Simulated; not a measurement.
Theory: DFT PBE, scalar-relativistic, plane waves, PAW. All cells share a 420 eV cutoff and Γ-centred k meshes spaced at most 0.3 Å⁻¹ (0.19 for metals, 2π included).

All energies are static (0 K, no zero-point motion). Only the structures computed here compete, so a lower one can exist. For metals, differences of a few meV/atom aren't resolved. No run is spin-polarised.

3 distinct structures were compared, and 2 of them are shown here.

(1) Which of these relaxed structures of V₃P is the lowest in energy?
A.

```xyz
4
Lattice="0.0000 2.9149 2.9149 2.9149 0.0000 2.9149 2.9149 2.9149 0.0000" Properties=species:S:1:pos:R:3 pbc="T T T"
V     2.9149    2.9149    2.9149
V     1.4575    1.4575    1.4575
V     4.3724    4.3724    4.3724
P     0.0000    0.0000    0.0000
```

B.

```xyz
32
Lattice="9.3336 0.0000 0.0000 0.0000 9.3336 0.0000 0.0000 0.0000 4.7384" Properties=species:S:1:pos:R:3 pbc="T T T"
V     7.9557    0.0964    1.2457
V     4.5703    3.2889    3.6148
V     4.7632    6.0446    3.6148
V     1.3779    9.2371    1.2457
V     6.0446    4.5703    1.1235
V     0.0964    1.3779    3.4927
V     9.2371    7.9557    3.4927
V     3.2889    4.7632    1.1235
V     7.5083    2.6538    4.6962
V     2.0130    2.8415    2.3271
V     7.3206    6.4921    2.3271
V     1.8253    6.6797    4.6962
V     6.4921    2.0130    2.4113
V     2.6538    1.8253    0.0421
V     6.6797    7.5083    0.0421
V     2.8415    7.3206    2.4113
V     3.8934    8.4780    0.0869
V     5.5224    8.5601    2.4560
V     3.8112    0.7734    2.4560
V     5.4402    0.8556    0.0869
V     0.7734    5.5224    2.2823
V     8.4780    5.4402    4.6515
V     0.8556    3.8934    4.6515
V     8.5601    3.8112    2.2823
P     2.7229    4.8578    3.4807
P     9.1426    7.3897    1.1115
P     0.1910    1.9439    1.1115
P     6.6106    4.4758    3.4807
P     1.9439    9.1426    3.6269
P     4.8578    6.6106    1.2577
P     4.4758    2.7229    1.2577
P     7.3897    0.1910    3.6269
```

Answers

(1) B. The P4_2/n (No. 86) one; the other lies 344 meV/atom higher.

Run times: 5 of the runs behind this (PBE cell relaxation) took 8.2 s to 5.4 min of wall time each (median 14 s), on 1 to 4 threads of various Arm Neoverse and Intel Xeon processors (where recorded). Launch command of the longest: `dft run input.yaml --threads 4 --pin off --max-ram 10240MiB --backend cpu --events-out ev --progress --plain --runs-dir out`. Some hosts were shared with other jobs. The program was a development build.
